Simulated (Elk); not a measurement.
# InP: equation of state with PBEsol

**Measured values to compare with.**

From a printed reference work, data compilation, for a bulk crystal of InP: bulk modulus 71 GPa.

Crystal: InP.

```
In P
1.0
     0.00000    2.93050    2.93050
     2.93050    0.00000    2.93050
     2.93050    2.93050    0.00000
In P
1 1
Direct
  0.00000 0.00000 0.00000
  0.75000 0.75000 0.75000
```

- Program: Elk 11.2.3 (patched build)
- Task: equation of state
- Functional: PBEsol
- Potentials or basis: APW+lo converged
- rgkmax: 10
- k mesh: 8 × 8 × 8
- Occupations: fermi-dirac, width 0.05 eV
- Spin: no spin polarisation

* Equilibrium volume: 25.40 Å³/atom
* Bulk modulus: 67 GPa
* Pressure derivative of the bulk modulus: 4.6

Energy against volume, from the lowest point:
| volume (Å³/atom) | energy (meV/atom) |
| --- | --- |
| 23.657 | 27.94 |
| 24.160 | 13.35 |
| 24.663 | 4.22 |
| 25.167 | 0.00 |
| 25.670 | 0.16 |
| 26.173 | 4.24 |
| 26.677 | 11.81 |

All runs of the series together: 11 min on 4 threads of Arm Neoverse V1, with other jobs on the host.

Against the measured bulk modulus of InP, 71 GPa (a printed reference work, data compilation), the calculated 67 GPa is off by -6.0 %. The fit is for a static lattice scaled at fixed shape and fixed fractional positions.
